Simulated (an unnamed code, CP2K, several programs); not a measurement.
Energy against volume for BaScO2F (P4/mmm) from a database structure, at fixed shape and fractional coordinates, computed by several methods (PBE and r2SCAN, where shown, with plane waves in the unnamed code); the cell shown is that of r2SCAN. With free coordinates or axes held, a curve is too stiff, and on another method's shape its minimum isn't the method's own volume. Space group P4/mmm (No. 123), tetragonal; conventional cell a = 4.164 Å, c = 4.161 Å, 14.43 Å³ an atom. Around Ba lie 8 O at 2.94 Å and 4 F at 2.94 Å; around Sc lie 2 F at 2.08 Å and 4 O at 2.08 Å; around O lie 2 Sc at 2.08 Å and 4 Ba at 2.94 Å; around F lie 2 Sc at 2.08 Å and 4 Ba at 2.94 Å. (Simulation; spin polarisation is off.) Energies count from each curve's lowest point; fits are third-order Birch-Murnaghan.

```cif
data_structure
_symmetry_space_group_name_H-M 'P4/mmm'
_symmetry_Int_Tables_number 123
_cell_length_a 4.1636
_cell_length_b 4.1636
_cell_length_c 4.1612
_cell_angle_alpha 90.000
_cell_angle_beta 90.000
_cell_angle_gamma 90.000
_cell_volume 72.14
loop_
_atom_site_label
_atom_site_type_symbol
_atom_site_symmetry_multiplicity
_atom_site_Wyckoff_symbol
_atom_site_fract_x
_atom_site_fract_y
_atom_site_fract_z
_atom_site_occupancy
Ba1 Ba 1 d 0.50000 0.50000 0.50000 1
Sc1 Sc 1 a 0.00000 0.00000 0.00000 1
O1 O 2 f 0.50000 0.00000 0.00000 1
F1 F 1 b 0.00000 0.00000 0.50000 1
```

Problem. PBE/SZV (CP2K), on the shape of the cell shown, gives

| V (Å³/atom) | E (meV/atom) |
| --- | --- |
| 12.696 | 263.42 |
| 13.562 | 112.57 |
| 14.427 | 30.81 |
| 15.293 | 0.00 |
| 16.158 | 6.33 |

What equilibrium volume and bulk modulus follow?

Solution. V₀ = 15.55 Å³ an atom and B₀ = 113 GPa.

Problem. PBE/DZVP (CP2K), on the shape of the cell shown, gives
```tsv
V (Å³/atom)	E (meV/atom)
12.696	151.53
13.562	47.24
14.427	1.88
15.293	0.00
16.158	29.85
```
What equilibrium volume and bulk modulus follow?

Solution. V₀ = 14.90 Å³ an atom and B₀ = 116 GPa.

Problem. PBE, on the shape of its own relaxed cell, gives
```tsv
V (Å³/atom)	E (meV/atom)
13.863	21.36
14.306	5.05
14.748	0.00
15.191	4.53
15.633	17.14
```
What equilibrium volume and bulk modulus follow?

Solution. V₀ = 14.75 Å³ an atom and B₀ = 115 GPa.

light PBE (260 eV, its own mesh), on the shape of the cell shown:
```
V (Å³/atom)  E (meV/atom)
     13.273        113.43
     13.850         77.05
     14.427         97.20
     15.004         59.57
     15.581          0.00
     16.158         73.83
```
The points scatter about a smooth fit, as a low cutoff and a light mesh can make them, so no fit is quoted.

Problem. r2SCAN, on the shape of its own relaxed cell, gives
```csv
V (Å³/atom),E (meV/atom)
13.562,23.30
13.994,5.51
14.427,0.00
14.860,4.95
15.293,18.76
```
What equilibrium volume and bulk modulus follow?

Solution. V₀ = 14.43 Å³ an atom and B₀ = 129 GPa.

Wall-clock times with 5 atoms in the input, where recorded: PBE single point in the unnamed code (11 runs), 0.51 to 2.5 s each; r2SCAN single point in the unnamed code (5 runs), 5.2 to 6 s each. They ran on 2 threads of Arm Neoverse V2. Each time covers all that its run computed. The hosts were shared, and the unnamed code was a development build.
